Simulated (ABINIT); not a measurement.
# Cu (Fm-3m) in ABINIT: settings compared, part 2 of 2

ABINIT 10.8.3 (patched build).

### Step 5. Band structure, TB-mBJ

Input file run.abi:

```
# Datasets: ground state, then fixed potential
ndtset 2

# Pseudopotentials
pp_dirpath "./"
pseudos "Cu.hgh"

# Structure
acell 2.556191014 2.556191014 2.556191014 Angstrom
rprim
     0.0000000000     0.7071067812     0.7071067812
     0.7071067812     0.0000000000     0.7071067812
     0.7071067812     0.7071067812     0.0000000000
ntypat 1
znucl 29
natom 1
typat 1
xred
     0.0000000000     0.0000000000     0.0000000000

# Plane-wave basis
ecut 19.0

# Exchange and correlation
ixc -208012
usekden 1

# Bands and occupations
occopt 3
tsmear 0.05 eV

# SCF cycle
nstep 100
diemix 0.3
optforces 0
optstress 0

# Output
iomode 3
prtwf 0
prteig 0
prtebands 0
enunit 1
prtden1 1
prtkden1 1

# Dataset 1
kptopt1 1
ngkpt1 13 13 13
nshiftk1 1
shiftk1 0.0 0.0 0.0
nband1 5
tolvrs1 1.0e-9

# Dataset 2: bands along G-X-W-K-G-L-U-W-L-K
iscf2 -2
getden2 1
getkden2 1
nband2 9
nbdbuf2 2
tolwfr2 1.0e-12
kptopt2 -9
ndivsm2 8
prteig2 1
prtvol2 -3
kptbounds2
     0.0000000000     0.0000000000     0.0000000000
     0.5000000000     0.0000000000     0.5000000000
     0.5000000000     0.2500000000     0.7500000000
     0.3750000000     0.3750000000     0.7500000000
     0.0000000000     0.0000000000     0.0000000000
     0.5000000000     0.5000000000     0.5000000000
     0.6250000000     0.2500000000     0.6250000000
     0.5000000000     0.2500000000     0.7500000000
     0.5000000000     0.5000000000     0.5000000000
     0.3750000000     0.3750000000     0.7500000000
```

Potentials or basis: HGH LDA.

Run with:

```
> abinit run.abi > log 2>&1
```

run.abo:

```text
.Version 10.8.3 of ABINIT
 DATASET    1 : space group Fm -3 m (#225); Bravais cF (face-center cubic)
================================================================================
 Values of the parameters that define the memory need for DATASET  1.
     intxc =       0    ionmov =       0      iscf =       7    lmnmax =       6
     lnmax =       6     mgfft =      20  mpssoang =       3    mqgrid =    3001
     natom =       1  nloc_mem =       1    nspden =       1   nspinor =       1
    nsppol =       1      nsym =      48    n1xccc =       0    ntypat =       1
    occopt =       3   xclevel =       2
       mpw =         327          nfft =        8000          nkpt =          84
================================================================================
================================================================================

 DATASET    2 : space group Fm -3 m (#225); Bravais cF (face-center cubic)
================================================================================
 Values of the parameters that define the memory need for DATASET  2.
     intxc =       0    ionmov =       0      iscf =      -2    lmnmax =       6
     lnmax =       6     mgfft =      20  mpssoang =       3    mqgrid =    3001
     natom =       1  nloc_mem =       1    nspden =       1   nspinor =       1
    nsppol =       1      nsym =      48    n1xccc =       0    ntypat =       1
    occopt =       3   xclevel =       2
       mpw =         331          nfft =        8000          nkpt =         139
================================================================================
[... 979 lines left out ...]
 -10.43089   24.08443   24.12110   24.12110   27.38589   30.43056   30.43056   31.27198
  32.96466
 kpt#   5, nband=  9, wtk=  1.00000, kpt=  0.0870  0.0000  0.0870 (reduced coord)
 -10.33654   23.14216   23.29218   23.29218   26.98927   31.44241   31.56484   31.56484
  32.45395
 kpt#   6, nband=  9, wtk=  1.00000, kpt=  0.1087  0.0000  0.1087 (reduced coord)
 -10.21009   22.21411   22.49968   22.49968   26.46437   29.94867   32.74787   32.74787
[... 386 lines left out ...]
  -0.18140    1.74812    9.61710   18.20187   21.14732   33.77618   34.81622   37.77634
  41.53646
 kpt# 136, nband=  9, wtk=  1.00000, kpt=  0.4018  0.4018  0.6964 (reduced coord)
   0.37555    2.19525    8.33544   17.86679   20.73490   32.95291   36.11623   38.49422
  41.17942
 kpt# 137, nband=  9, wtk=  1.00000, kpt=  0.3929  0.3929  0.7143 (reduced coord)
   0.99190    2.57209    7.20216   17.57501   20.35870   32.06234   37.45150   39.27702
  40.87513
 kpt# 138, nband=  9, wtk=  1.00000, kpt=  0.3839  0.3839  0.7321 (reduced coord)
   1.66784    2.72489    6.37350   17.32578   20.02192   31.16748   38.79938   40.03811
  40.64595
 kpt# 139, nband=  9, wtk=  1.00000, kpt=  0.3750  0.3750  0.7500 (reduced coord)
   2.39408    2.43201    6.08265   17.11834   19.72674   30.29281   39.91077   40.71036
  40.74073

== END DATASET(S) ==============================================================
================================================================================

 -outvars: echo values of variables after computation  --------
            acell      4.8305009420E+00  4.8305009420E+00  4.8305009420E+00 Bohr
           etotal1    -3.3547180485E-01
            fcart1     9.9999999999E+99  9.9999999999E+99  9.9999999999E+99
            rprim      0.0000000000E+00  7.0710678120E-01  7.0710678120E-01
                       7.0710678120E-01  0.0000000000E+00  7.0710678120E-01
                       7.0710678120E-01  7.0710678120E-01  0.0000000000E+00
           strten1     9.9999999999E+99  9.9999999999E+99  9.9999999999E+99
                       9.9999999999E+99  9.9999999999E+99  9.9999999999E+99
 Calculation completed.
```

Results:

| Quantity | Value |
| --- | --- |
| Band gap on the k mesh | none (metal or under the smearing width) |
| Valence electrons inside the program's atomic spheres | Cu 0.33 (radii [1.0584] Å) |

Levels at the corners of the path, in eV from the Fermi level:
```
point  band 1  band 2  band 3  band 4  band 5
    Γ   -6.70   30.09   30.09   30.09   31.76
    X    4.73    6.39   16.78   19.69   19.69
    W    7.89    7.89    8.22   14.56   34.22
    K    6.24    6.28    9.93   20.96   23.57
    Γ   -6.70   30.09   30.09   30.09   31.76
    L    1.13    2.95   27.34   27.34   28.67
    U    6.24    6.28    9.93   20.96   23.57
    W    7.89    7.89    8.22   14.56   34.22
    L    1.13    2.95   27.34   27.34   28.67
    K    6.24    6.28    9.93   20.96   23.57
```

Caveat: the constant c of TB-mBJ comes from the pseudo density here, which moves gaps by up to 0.3 eV between sets of potentials; the potentials were made for another functional, which shifts forces and pressure; HGH potentials are hard and often keep d shells in the core, so these values are rough.

### Step 6. Band structure, PBE

run.abi: that of step 5 with these lines changed.

```diff
@@ -5,6 +5,6 @@
 pp_dirpath "./"
-pseudos "Cu.hgh"
+pseudos "Cu.upf"
 
 # Structure
-acell 2.556191014 2.556191014 2.556191014 Angstrom
+acell 4.8305009387 4.8305009387 4.8305009387
 rprim
@@ -21,7 +21,6 @@
 # Plane-wave basis
-ecut 19.0
+ecut 46.0
 
 # Exchange and correlation
-ixc -208012
-usekden 1
+ixc 11
 
@@ -33,5 +32,2 @@
 nstep 100
-diemix 0.3
-optforces 0
-optstress 0
 
@@ -42,5 +38,3 @@
 prtebands 0
-enunit 1
 prtden1 1
-prtkden1 1
 
@@ -51,4 +45,4 @@
 shiftk1 0.0 0.0 0.0
-nband1 5
-tolvrs1 1.0e-9
+nband1 14
+tolvrs1 1.0e-10
 
@@ -57,4 +51,3 @@
 getden2 1
-getkden2 1
-nband2 9
+nband2 18
 nbdbuf2 2
@@ -62,5 +55,4 @@
 kptopt2 -9
-ndivsm2 8
+ndivsm2 5
 prteig2 1
-prtvol2 -3
 kptbounds2
```

Potentials or basis: PseudoDojo NC SR PBE v0.4.1 standard.

Run with:

```
> abinit run.abi > log 2>&1
```

The run converged. Its results:

| Property | Result |
| --- | --- |
| Free energy | -5159.5862 eV |
| Pressure | 1.4 GPa |
| Band gap on the k mesh | none (metal or under the smearing width) |
| Valence electrons inside the program's atomic spheres | Cu 17.35 (radii [1.0584] Å) |

Levels at the corners of the path, in eV from the Fermi level:
| point | band 5 | band 6 | band 7 | band 8 | band 9 | band 10 | band 11 | band 12 | band 13 | band 14 |
| --- | --- | --- | --- | --- | --- | --- | --- | --- | --- | --- |
| Γ | -9.63 | -3.16 | -3.16 | -3.16 | -2.31 | -2.31 | 22.43 | 25.01 | 25.01 | 25.01 |
| X | -5.05 | -4.58 | -1.75 | -1.59 | -1.59 | 1.22 | 6.91 | 12.82 | 12.82 | 17.38 |
| W | -4.30 | -3.69 | -3.69 | -2.36 | -1.59 | 5.98 | 5.98 | 8.12 | 8.53 | 28.02 |
| K | -4.46 | -4.23 | -2.91 | -2.18 | -1.79 | 4.10 | 5.51 | 7.61 | 14.91 | 19.07 |
| Γ | -9.63 | -3.16 | -3.16 | -3.16 | -2.31 | -2.31 | 22.43 | 25.01 | 25.01 | 25.01 |
| L | -5.28 | -3.19 | -3.19 | -1.74 | -1.74 | -1.27 | 3.56 | 20.91 | 21.81 | 21.81 |
| U | -4.46 | -4.23 | -2.91 | -2.18 | -1.79 | 4.10 | 5.51 | 7.61 | 14.91 | 19.07 |
| W | -4.30 | -3.69 | -3.69 | -2.36 | -1.59 | 5.98 | 5.98 | 8.12 | 8.53 | 28.02 |
| L | -5.28 | -3.19 | -3.19 | -1.74 | -1.74 | -1.27 | 3.56 | 20.91 | 21.81 | 21.81 |
| K | -4.46 | -4.23 | -2.91 | -2.18 | -1.79 | 4.10 | 5.51 | 7.61 | 14.91 | 19.07 |

### Step 7. Band structure, LDA

run.abi: that of step 6 with these lines changed.

```diff
@@ -21,6 +21,6 @@
 # Plane-wave basis
-ecut 46.0
+ecut 42.0
 
 # Exchange and correlation
-ixc 11
+ixc 7
 
@@ -39,2 +39,6 @@
 prtden1 1
+prtvha1 1
+prtvclmb1 1
+prtpot1 1
+prtelf1 1
 
@@ -55,4 +59,5 @@
 kptopt2 -9
-ndivsm2 5
+ndivsm2 8
 prteig2 1
+prtvol2 -3
 kptbounds2
```

Potentials or basis: PseudoDojo NC SR LDA v0.4.1 standard.

Run with:

```
> abinit run.abi > log 2>&1
```

It converged, with:

```yaml
Free_energy: -5155.4933 eV
Band_gap_on_the_k_mesh: none (metal or under the smearing width)
Valence_electrons_inside_the_program's_atomic_spheres: Cu 17.36 (radii [1.0584] Å)
```

Levels at the corners of the path, in eV from the Fermi level:
| point | band 6 | band 7 | band 8 | band 9 | band 10 | band 11 | band 12 | band 13 |
| --- | --- | --- | --- | --- | --- | --- | --- | --- |
| Γ | -3.19 | -3.19 | -3.19 | -2.33 | -2.33 | 22.55 | 24.93 | 24.93 |
| X | -4.61 | -1.76 | -1.61 | -1.61 | 1.22 | 6.90 | 12.75 | 12.75 |
| W | -3.71 | -3.71 | -2.38 | -1.61 | 5.97 | 5.97 | 8.19 | 8.40 |
| K | -4.25 | -2.93 | -2.19 | -1.81 | 4.10 | 5.51 | 7.58 | 14.83 |
| Γ | -3.19 | -3.19 | -3.19 | -2.33 | -2.33 | 22.55 | 24.93 | 24.93 |
| L | -3.22 | -3.22 | -1.75 | -1.75 | -1.23 | 3.52 | 21.05 | 21.66 |
| U | -4.25 | -2.93 | -2.19 | -1.81 | 4.10 | 5.51 | 7.58 | 14.83 |
| W | -3.71 | -3.71 | -2.38 | -1.61 | 5.97 | 5.97 | 8.19 | 8.40 |
| L | -3.22 | -3.22 | -1.75 | -1.75 | -1.23 | 3.52 | 21.05 | 21.66 |
| K | -4.25 | -2.93 | -2.19 | -1.81 | 4.10 | 5.51 | 7.58 | 14.83 |

Caveat: the cutoff is too short for stress, so the log's stress isn't used.

### Step 8. The runs side by side

```csv
task,level,potentials or basis,cutoff (eV),fine-grid cutoff,gap on the mesh (eV),pressure (GPa)
band structure,SOGGA,PseudoDojo NC SR PBEsol v0.4.1 standard,1252,-,none,-8.4
equation of state,PBE,JTH PAW PBE v2.0,544,1088.46 eV,-,-
equation of state,LDA,JTH PAW LDA v2.0,408,816.342 eV,-,-
band structure,PBE,PseudoDojo NC SR PBE v0.4.1 standard,1252,-,none,1.4
band structure,LDA,PseudoDojo NC SR LDA v0.4.1 standard,1143,-,none,-
```

Alike in all rows: no spin polarisation; cell as given; k mesh 13 × 13 × 13; smearing fermi-dirac 0.05 eV.

Caveats: pressures at fixed basis lie under the slope of the energies (some runs); the potentials were made for another functional, which shifts forces and pressure (some runs).

Absolute energies hang on the potentials; compare differences alone.
